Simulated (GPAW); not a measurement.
A run of GPAW 26.7.0:

run.py

```python
import numpy as np
from ase import Atoms
from ase.dft.bandgap import bandgap
from ase.io import write
from gpaw import GPAW, PW
from gpaw.response.df import DielectricFunction

atoms = Atoms(['In', 'In', 'P', 'P'],
              cell=[[4.1681106533, 0.0, 0.0],
                    [-2.0840553266, 3.6096897115, 0.0],
                    [0.0, 0.0, 6.83999007]],
              scaled_positions=[[0.3333333333, 0.6666666667, 0.00019625],
                                [0.6666666667, 0.3333333333, 0.50019625],
                                [0.3333333333, 0.6666666667, 0.37480475],
                                [0.6666666667, 0.3333333333, 0.87480475]],
              pbc=True)

calc = GPAW(mode=PW(450),
            xc='LDA',
            kpts={'size': (6, 6, 3), 'gamma': True},
            occupations={'name': 'fermi-dirac', 'width': 0.001},
            nbands=31,
            convergence={'density': 1e-06},
            maxiter=150,
            txt='gpaw.txt')
atoms.calc = calc
energy = atoms.get_potential_energy()
calc.write('gs.gpw')
write('result.traj', atoms)
print(f'Energy: {energy:.6f} eV')
print('Fermi level:', round(calc.get_fermi_level(), 4), 'eV')
print(f'Gap: {bandgap(calc)[0]:.4f} eV, direct: {bandgap(calc, direct=True)[0]:.4f} eV')

for size in [(9, 9, 5), (13, 13, 7)]:
    name = 'x'.join(str(n) for n in size)
    dense = calc.fixed_density(kpts={'size': size, 'gamma': True},
                               nbands=64, convergence={'bands': 58, 'eigenstates': 1e-7},
                               update_fermi_level=True, txt=f'dense-{name}.txt')
    dense.write(f'{name}.gpw', mode='all')
    df = DielectricFunction(f'{name}.gpw', frequencies=np.array([0.0]), hilbert=False, eta=0.001,
                            ecut=80, nbands=58, intraband=False, txt=f'df-{name}.txt')
    for xc in ['RPA', 'LR0.2', 'LR0.1']:
        for direction in ['x', 'y', 'z', [0, 1, 1], [1, 0, 1], [1, 1, 0]]:
            e0, e = df.get_macroscopic_dielectric_constant(xc=xc, direction=direction)
            print(f'{name} {xc} {direction}: {e0:.4f} without, {e:.4f} with local fields')
```

Potentials or basis: the program's PAW data sets (release 1.2.1) made for this functional, pw.

Launch:

```console
$ OMP_NUM_THREADS=1 python run.py
```

Hardware: 1 thread of Intel(R) Xeon(R) 6975P-C (Granite Rapids) (shared host).

Task: Estimate the wall time of this run.

Result: It took 6.3 min on 1 thread of Intel(R) Xeon(R) 6975P-C (Granite Rapids), with other jobs on the host, peak memory 0.83 GiB. Counts: scf iterations 38, plane waves 2253, bands 31, k points 17.
